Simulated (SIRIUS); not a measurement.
# PrS (Fm-3m) in SIRIUS: reference runs

Aim: a first look at PrS with PBEsol, on the cell as given.

Everything below comes from runs of SIRIUS 7.12.0. Logs are shortened: lines on timing, memory, paths and dates and some standing lists are left out, and cuts for length are marked. The log counts tension as positive stress, the text compression.

## 1. Starting point

The structure is cubic, space group Fm-3m (No. 225). The conventional cell has a = 5.733 Å, b = 5.733 Å, c = 5.733 Å, α = 90.00°, β = 90.00°, γ = 90.00°. Pr (site symmetry m-3m) has 6 S at 2.87 Å as nearest neighbours. S (site symmetry m-3m) has 6 Pr at 2.87 Å as nearest neighbours.

## 2. Single point, PBEsol, collinear spin, ferromagnetic start

Input file sirius.json:

```json
{
  "control": {
    "processing_unit": "cpu",
    "std_evp_solver_name": "lapack",
    "gen_evp_solver_name": "lapack",
    "verbosity": 2,
    "print_forces": true,
    "ortho_rf": true,
    "use_second_variation": true,
    "rmt_max": 3.0,
    "num_bands_to_print": 24,
    "save_wf": true
  },
  "parameters": {
    "electronic_structure_method": "full_potential_lapwlo",
    "xc_functionals": ["XC_GGA_X_PBE_SOL", "XC_GGA_C_PBE_SOL"],
    "core_relativity": "dirac",
    "valence_relativity": "iora",
    "num_fv_states": 33,
    "smearing": "fermi_dirac",
    "smearing_width": 0.0018374661,
    "pw_cutoff": 20,
    "gk_cutoff": 3.51,
    "lmax_apw": 11,
    "lmax_rho": 8,
    "lmax_pot": 8,
    "num_mag_dims": 1,
    "auto_rmt": 0,
    "ngridk": [8, 8, 8],
    "shiftk": [0, 0, 0],
    "num_dft_iter": 80,
    "energy_tol": 1e-07,
    "density_tol": 1e-05,
    "use_symmetry": true
  },
  "settings": {"tol_ne": 1e-10},
  "iterative_solver": {"type": "exact"},
  "mixer": {"type": "anderson", "beta": 0.2, "max_history": 12},
  "unit_cell": {
    "lattice_vectors": [[0.0, 5.4170889089, 5.4170889089], [5.4170889089, 0.0, 5.4170889089], [5.4170889089, 5.4170889089, 0.0]],
    "atom_types": ["Pr", "S"],
    "atom_files": {"Pr": "Pr.json", "S": "S.json"},
    "atoms": {"Pr": [[0.0, 0.0, 0.0, 0.0, 0.0, 2.0]], "S": [[0.5, 0.5, 0.5, 0.0, 0.0, 0.0]]}
  }
}
```

Input file Pr.json:

```json
{
  "name": "praseodymium",
  "symbol": "Pr",
  "number": 59,
  "mass": 140.90765,
  "rmin": 1e-06,
  "rmt": 2.65,
  "nrmt": 800,
  "rinf": 19.67,
  "core": "1s2s2p3s3p3d4s4p",
  "valence": [
    {"basis": [{"enu": 0.12, "dme": 0, "n": 0, "auto": 0}, {"enu": 0.12, "dme": 1, "n": 0, "auto": 0}]},
    {"l": 0, "n": 1, "basis": [{"enu": 0.22, "dme": 0, "n": 0, "auto": 0}]},
    {"l": 1, "n": 2, "basis": [{"enu": 0.22, "dme": 0, "n": 0, "auto": 0}]},
    {"l": 2, "n": 3, "basis": [{"enu": 0.22, "dme": 0, "n": 0, "auto": 0}]},
    {"l": 3, "n": 4, "basis": [{"enu": 0.22, "dme": 0, "n": 0, "auto": 0}]},
    {"l": 4, "n": 5, "basis": [{"enu": 0.22, "dme": 0, "n": 0, "auto": 0}]}
  ],
  "lo": [
    {"l": 0, "basis": [{"enu": 0.22, "dme": 0, "n": 0, "auto": 0}, {"enu": 0.22, "dme": 1, "n": 0, "auto": 0}]},
    {
      "l": 0,
      "basis": [{"enu": -1.1564, "dme": 0, "n": 5, "auto": 1}, {"enu": -1.1564, "dme": 1, "n": 5, "auto": 1}]
    },
    {
      "l": 0,
      "basis": [{"enu": -1.1564, "dme": 1, "n": 5, "auto": 1}, {"enu": 0.22, "dme": 0, "n": 0, "auto": 0}]
    },
    {"l": 0, "basis": [{"enu": 0.22, "dme": 0, "n": 0, "auto": 0}, {"enu": 2.4984, "dme": 0, "n": 0, "auto": 0}]},
    {"l": 1, "basis": [{"enu": 0.22, "dme": 0, "n": 0, "auto": 0}, {"enu": 0.22, "dme": 1, "n": 0, "auto": 0}]},
    {
      "l": 1,
      "basis": [{"enu": -0.5136, "dme": 0, "n": 5, "auto": 1}, {"enu": -0.5136, "dme": 1, "n": 5, "auto": 1}]
    },
    {
      "l": 1,
      "basis": [{"enu": -0.5136, "dme": 1, "n": 5, "auto": 1}, {"enu": 0.22, "dme": 0, "n": 0, "auto": 0}]
    },
    {"l": 1, "basis": [{"enu": 0.22, "dme": 0, "n": 0, "auto": 0}, {"enu": 2.8401, "dme": 0, "n": 0, "auto": 0}]},
    {"l": 2, "basis": [{"enu": 0.22, "dme": 0, "n": 0, "auto": 0}, {"enu": 0.22, "dme": 1, "n": 0, "auto": 0}]},
    {
      "l": 2,
      "basis": [{"enu": -3.7797, "dme": 0, "n": 4, "auto": 1}, {"enu": -3.7797, "dme": 1, "n": 4, "auto": 1}]
    },
    {
      "l": 2,
      "basis": [{"enu": -3.7797, "dme": 1, "n": 4, "auto": 1}, {"enu": 0.22, "dme": 0, "n": 0, "auto": 0}]
    },
    {"l": 2, "basis": [{"enu": 0.22, "dme": 0, "n": 0, "auto": 0}, {"enu": 3.1819, "dme": 0, "n": 0, "auto": 0}]},
    {"l": 3, "basis": [{"enu": 0.22, "dme": 0, "n": 0, "auto": 0}, {"enu": 0.22, "dme": 1, "n": 0, "auto": 0}]},
    {"l": 3, "basis": [{"enu": 0.22, "dme": 1, "n": 0, "auto": 0}, {"enu": 0.22, "dme": 2, "n": 0, "auto": 0}]},
    {"l": 3, "basis": [{"enu": 0.22, "dme": 0, "n": 0, "auto": 0}, {"enu": 2.6978, "dme": 0, "n": 0, "auto": 0}]},
    {"l": 4, "basis": [{"enu": 0.22, "dme": 0, "n": 0, "auto": 0}, {"enu": 0.22, "dme": 1, "n": 0, "auto": 0}]},
    {"l": 4, "basis": [{"enu": 0.22, "dme": 0, "n": 0, "auto": 0}, {"enu": 2.9541, "dme": 0, "n": 0, "auto": 0}]}
  ],
  "free_atom": [... radial grid and density of the free atom, the start of the SCF ...]
}
```

Input file S.json:

```json
{
  "name": "sulphur",
  "symbol": "S",
  "number": 16,
  "mass": 32.065,
  "rmin": 1e-06,
  "rmt": 2.29,
  "nrmt": 800,
  "rinf": 13.52,
  "core": "1s2s",
  "valence": [
    {"basis": [{"enu": 0.12, "dme": 0, "n": 0, "auto": 0}, {"enu": 0.12, "dme": 1, "n": 0, "auto": 0}]},
    {"l": 0, "n": 1, "basis": [{"enu": 0.0834, "dme": 0, "n": 0, "auto": 0}]},
    {"l": 1, "n": 2, "basis": [{"enu": 0.22, "dme": 0, "n": 0, "auto": 0}]},
    {"l": 2, "n": 3, "basis": [{"enu": 0.22, "dme": 0, "n": 0, "auto": 0}]},
    {"l": 3, "n": 4, "basis": [{"enu": 0.22, "dme": 0, "n": 0, "auto": 0}]}
  ],
  "lo": [
    {
      "l": 0,
      "basis": [{"enu": 0.0834, "dme": 0, "n": 0, "auto": 0}, {"enu": 0.0834, "dme": 1, "n": 0, "auto": 0}]
    },
    {
      "l": 0,
      "basis": [{"enu": 0.0834, "dme": 1, "n": 0, "auto": 0}, {"enu": 0.0834, "dme": 2, "n": 0, "auto": 0}]
    },
    {
      "l": 0,
      "basis": [{"enu": 0.0834, "dme": 0, "n": 0, "auto": 0}, {"enu": 2.3717, "dme": 0, "n": 0, "auto": 0}]
    },
    {"l": 1, "basis": [{"enu": 0.22, "dme": 0, "n": 0, "auto": 0}, {"enu": 0.22, "dme": 1, "n": 0, "auto": 0}]},
    {
      "l": 1,
      "basis": [{"enu": -5.2682, "dme": 0, "n": 2, "auto": 1}, {"enu": -5.2682, "dme": 1, "n": 2, "auto": 1}]
    },
    {
      "l": 1,
      "basis": [{"enu": -5.2682, "dme": 1, "n": 2, "auto": 1}, {"enu": 0.22, "dme": 0, "n": 0, "auto": 0}]
    },
    {"l": 1, "basis": [{"enu": 0.22, "dme": 0, "n": 0, "auto": 0}, {"enu": 3.7287, "dme": 0, "n": 0, "auto": 0}]},
    {"l": 2, "basis": [{"enu": 0.22, "dme": 0, "n": 0, "auto": 0}, {"enu": 0.22, "dme": 1, "n": 0, "auto": 0}]},
    {"l": 2, "basis": [{"enu": 0.22, "dme": 1, "n": 0, "auto": 0}, {"enu": 0.22, "dme": 2, "n": 0, "auto": 0}]},
    {"l": 2, "basis": [{"enu": 0.22, "dme": 0, "n": 0, "auto": 0}, {"enu": 3.1948, "dme": 0, "n": 0, "auto": 0}]},
    {"l": 3, "basis": [{"enu": 0.22, "dme": 0, "n": 0, "auto": 0}, {"enu": 0.22, "dme": 1, "n": 0, "auto": 0}]}
  ],
  "free_atom": [... radial grid and density of the free atom, the start of the SCF ...]
}
```

Input file sirius_start.json:

```json
{
  "control": {
    "processing_unit": "cpu",
    "std_evp_solver_name": "lapack",
    "gen_evp_solver_name": "lapack",
    "verbosity": 1,
    "print_forces": false,
    "ortho_rf": true,
    "use_second_variation": true,
    "rmt_max": 3.0,
    "num_bands_to_print": 24,
    "save_wf": false
  },
  "parameters": {
    "electronic_structure_method": "full_potential_lapwlo",
    "xc_functionals": ["XC_LDA_X", "XC_LDA_C_PW"],
    "core_relativity": "dirac",
    "valence_relativity": "iora",
    "num_fv_states": 33,
    "smearing": "fermi_dirac",
    "smearing_width": 0.0055123983,
    "pw_cutoff": 20,
    "gk_cutoff": 2.81,
    "lmax_apw": 11,
    "lmax_rho": 8,
    "lmax_pot": 8,
    "num_mag_dims": 1,
    "auto_rmt": 0,
    "ngridk": [3, 3, 3],
    "shiftk": [0, 0, 0],
    "num_dft_iter": 30,
    "energy_tol": 0.01,
    "density_tol": 0.05,
    "use_symmetry": true
  },
  "settings": {"tol_ne": 1e-10},
  "iterative_solver": {"type": "exact"},
  "mixer": {"type": "anderson", "beta": 0.2, "max_history": 12},
  "unit_cell": {
    "lattice_vectors": [[0.0, 5.4170889089, 5.4170889089], [5.4170889089, 0.0, 5.4170889089], [5.4170889089, 5.4170889089, 0.0]],
    "atom_types": ["Pr", "S"],
    "atom_files": {"Pr": "Pr.json", "S": "S.json"},
    "atoms": {"Pr": [[0.0, 0.0, 0.0, 0.0, 0.0, 2.0]], "S": [[0.5, 0.5, 0.5, 0.0, 0.0, 0.0]]}
  }
}
```

Potentials or basis: all-electron FP-LAPW, apw+lo standard.

Run with:

```
> OMP_NUM_THREADS=1 sirius.scf --input=sirius_start.json --output=start.json
> OMP_NUM_THREADS=1 sirius.scf --input=sirius.json --output=output.json --task=1
```

What it wrote:

```text
[info] SIRIUS version : 7.12.0
[info] number of MPI ranks           : 1
[info] MPI grid                      : 1 1
[info] maximum number of OMP threads : 1
[fft] FFT context for density and potential
[fft] =====================================
[fft]   plane wave cutoff                     : 20
[fft]   grid size                             : 54 54 54   total : 157464
[fft]   grid limits                           : -26 27   -26 27   -26 27
[fft]   number of G-vectors within the cutoff : 43143
[fft]   number of G-shells                    : 1141
[fft] FFT context for coarse grid
[fft] =====================================
[fft]   plane wave cutoff                     : 7.02
[fft]   grid size                             : 20 20 20   total : 8000
[fft]   grid limits                           : -9 10   -9 10   -9 10
[fft]   number of G-vectors within the cutoff : 1837
[fft]   number of G-shells                    : 72
[unit cell] lattice vectors
[unit cell]   a1 :       0.0000000000      5.4170889089      5.4170889089
[unit cell]   a2 :       5.4170889089      0.0000000000      5.4170889089
[unit cell]   a3 :       5.4170889089      5.4170889089      0.0000000000
[unit cell] reciprocal lattice vectors
[unit cell]   b1 :      -0.5799411282      0.5799411282      0.5799411282
[unit cell]   b2 :       0.5799411282     -0.5799411282      0.5799411282
[unit cell]   b3 :       0.5799411282      0.5799411282     -0.5799411282
[unit cell] unit cell volume :       317.92734728 [a.u.^3]
[unit cell] 1/sqrt(omega)    :         0.05608362
[unit cell] MT volume        :       128.25495041 (40.34%)
[unit cell] IT volume        :       189.67239687 (59.66%)
[unit cell] number of atom types : 2
[unit cell] type id : 0 symbol : Pr mt_radius :   2.650000 num_atoms : 1
[unit cell] type id : 1 symbol :  S mt_radius :   2.290000 num_atoms : 1
[unit cell] total number of atoms : 2
[unit cell] number of symmetry classes : 2
[unit cell] atom id  type id  class id             position                      vector_field
[unit cell] ------------------------------------------------------------------------------------------
[unit cell]      0        0        0      0.00000   0.00000   0.00000      0.00000   0.00000   2.00000
[unit cell]      1        1        1      0.50000   0.50000   0.50000      0.00000   0.00000   0.00000
[unit cell] atom id         position (Cartesian, a.u.)
[unit cell] ---------------------------------------------
[unit cell]      0       0.000000    0.000000    0.000000
[unit cell]      1       5.417089    5.417089    5.417089
[unit cell] class id : 0 atom id : 0
[unit cell] class id : 1 atom id : 1
[... 400 lines left out ...]
[generate_core_charge_density]   n,l,k : 3 1 1  energy :         -47.20898398
[... 64 lines left out ...]
[find] valence_eval_sum               :     -70.63451542
[find] core_eval_sum                  :   -5850.36446039
[find] kinetic energy                 :   10336.34007117
[find] enuc                           :  -11764.08423725
[find] <rho|V^{XC}>                   :    -313.20270957
[find] <rho|E^{XC}>                   :    -238.29461339
[find] <mag|B^{XC}>                   :      -0.06934842
[find] <rho|V^{H}>                    :  -15944.06698901
[find] smearing (-TS)                 :      -0.00275636
[find] SCF correction                 :      -0.00000894
[find] Total energy                   :   -9638.07228292 (Ha),  -19276.14456585 (Ry)
[find] Free energy (E-TS)             :   -9638.07503929 (Ha),  -19276.15007857 (Ry)
[find] band gap (eV)                  :       0.00000000
[find] Efermi                         :       0.32022350
[find] iteration : 15, RMS (target) : 5.1301e-06 (1.0000e-05) , energy difference (target) : -8.0932e-08 (1.0000e-07)
[find] converged after 16 SCF iterations!
Warning in function "check_num_electrons" at src/density/density.cpp:1179
wrong number of electrons
  obtained value : 74.9999
  target value : 75
  difference : 5.98156e-05
  total core leakage : 5.59372e-06
    atom class : 0, core leakage : 2.50722e-06
    atom class : 1, core leakage : 3.0865e-06
[find] Charges and magnetic moments
[find] --------------------------------------------------------------------------------
[find] atom      charge    core leakage                 moment                |moment|
[find] --------------------------------------------------------------------------------
[find]    0   56.525936    2.507220e-06  [  0.00000,   0.00000,   2.23397]    2.233972
[find]    1   14.865187    3.086503e-06  [  0.00000,   0.00000,  -0.02509]    0.025093
[find] total core leakage    : 5.59372301e-06
[find] interstitial charge   : 3.608817
[find] interstitial moment   : [  0.00000,   0.00000,   0.30068], magnitude : 0.300682
[find] total charge          : 74.999940
[find] total moment          : [  0.00000,   0.00000,   2.50956], magnitude : 2.509561
[find] Energy
[find] --------------------------------------------------------------------------------
[find] valence_eval_sum               :     -70.63451542
[find] core_eval_sum                  :   -5850.36446039
[find] kinetic energy                 :   10336.34007117
[find] enuc                           :  -11764.08423725
[find] <rho|V^{XC}>                   :    -313.20270957
[find] <rho|E^{XC}>                   :    -238.29461339
[find] <mag|B^{XC}>                   :      -0.06934842
[find] <rho|V^{H}>                    :  -15944.06698901
[find] smearing (-TS)                 :      -0.00275636
[find] SCF correction                 :      -0.00000894
[find] Total energy                   :   -9638.07228292 (Ha),  -19276.14456585 (Ry)
[find] Free energy (E-TS)             :   -9638.07503929 (Ha),  -19276.15007857 (Ry)
[find] band gap (eV)                  :       0.00000000
[find] Efermi                         :       0.32022350
[ground_state]
[ground_state] ==== total Forces in Ha/bohr =====
[ground_state] atom:    0, force:       0.0000000      0.0000000      0.0000000
[ground_state] atom:    1, force:       0.0000000      0.0000000      0.0000000
[ground_state] ==== contribution from density =====
[ground_state] atom:    0, force:       0.0000000      0.0000000      0.0000000
[ground_state] atom:    1, force:       0.0000000      0.0000000      0.0000000
[ground_state] ==== contribution from Hartree potential =====
[ground_state] atom:    0, force:       0.0000000      0.0000000      0.0000000
[ground_state] atom:    1, force:       0.0000000      0.0000000      0.0000000
[ground_state] ==== contribution from IBS =====
[ground_state] atom:    0, force:       0.0000000      0.0000000      0.0000000
[ground_state] atom:    1, force:       0.0000000      0.0000000      0.0000000
```

It took 2.9 min on 1 thread of Arm Neoverse V1, shared host; peak memory 0.87 GiB.

What came out:

* Free energy: -262265.3826 eV
* Band gap on the k mesh: none (metal or under the smearing width)
* Net moment: 2.51 μB per cell
* Site moments: Pr +2.23; S -0.03 μB
* All electrons inside the program's atomic spheres: Pr 56.53; S 14.87 (radii Pr 2.65, S 2.29 bohr)

Caveat: the magnetic or orbital state may not be the lowest; spin-orbit coupling is left out, which moves the levels of the heavy elements; without U or exact exchange the f levels are misplaced, which can close gaps and shift moments and volumes. The state reached can hang on the start; a lower one may exist.
